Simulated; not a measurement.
All numbers below come from DFT PBE, scalar-relativistic, plane waves, PAW. All cells share a 420 eV cutoff and Γ-centred k meshes spaced at most about 0.3 Å⁻¹ (about 0.25 or finer for metals, 2π included). No spin polarisation.

Each guess is relaxed in cell and atoms at zero pressure, on a coarse mesh first where it starts far from rest and then on a converged one. The steps can't lower the symmetry of the start, but it can rise. Energies are static (0 K, no zero-point motion).

Two unrelaxed guesses for GaAg2:

A.

```cif
data_structure
_symmetry_space_group_name_H-M 'P6/mmm'
_symmetry_Int_Tables_number 191
_cell_length_a 4.1763
_cell_length_b 4.1763
_cell_length_c 4.0781
_cell_angle_alpha 90.000
_cell_angle_beta 90.000
_cell_angle_gamma 120.000
_cell_volume 61.60
loop_
_atom_site_label
_atom_site_type_symbol
_atom_site_symmetry_multiplicity
_atom_site_Wyckoff_symbol
_atom_site_fract_x
_atom_site_fract_y
_atom_site_fract_z
_atom_site_occupancy
Ga1 Ga 1 a 0.00000 0.00000 0.00000 1
Ag1 Ag 2 d 0.33333 0.66667 0.50000 1
```

B.

```cif
data_structure
_symmetry_space_group_name_H-M 'Fd-3m:1'
_symmetry_Int_Tables_number 227
_cell_length_a 6.6570
_cell_length_b 6.6570
_cell_length_c 6.6570
_cell_angle_alpha 90.000
_cell_angle_beta 90.000
_cell_angle_gamma 90.000
_cell_volume 295.00
loop_
_atom_site_label
_atom_site_type_symbol
_atom_site_symmetry_multiplicity
_atom_site_Wyckoff_symbol
_atom_site_fract_x
_atom_site_fract_y
_atom_site_fract_z
_atom_site_occupancy
Ga1 Ga 8 a 0.25000 0.25000 0.25000 1
Ag1 Ag 16 c 0.12500 0.12500 0.12500 1
```

**Question.** Where do they end, and which end is lower?

**Answer.** A ends lower, by 0.82 eV/atom. A: P6/mmm at 20.5 Å³/atom → P6/mmm at 18.4 Å³/atom; B: Fd-3m at 12.3 Å³/atom → Fd-3m (beta-cristobalite type) at 66.7 Å³/atom. Counting all near atoms (those within 1.25 times the shortest distance at each site; a plus sign parts nearer from farther groups), the end of A has Ga 2+12, Ag 5+6 and the end of B has Ga 4, Ag 2. End of A. Conventional cell: a = 4.773 Å, c = 2.796 Å. Around Ga lie 2 Ga at 2.80 Å and 12 Ag at 3.09 Å; around Ag lie 5 Ag at 2.76–2.80 Å and 6 Ga at 3.09 Å. End of B. Conventional cell: a = 11.700 Å. Around Ga lie 4 Ag at 2.53 Å; Ag is surrounded by 2 Ga at 2.53 Å.

Ends held by symmetry can be saddle points. Neither end is the lowest form computed: that has space group P-62m (No. 189), is reached from a Materials Project cell and lies 145 meV/atom below the better end. Even the lowest of the cells shown lies +0.10 eV/atom against the elements. Some structure types and database cells were kept out of the candidates from the start, so a known form may be missing.
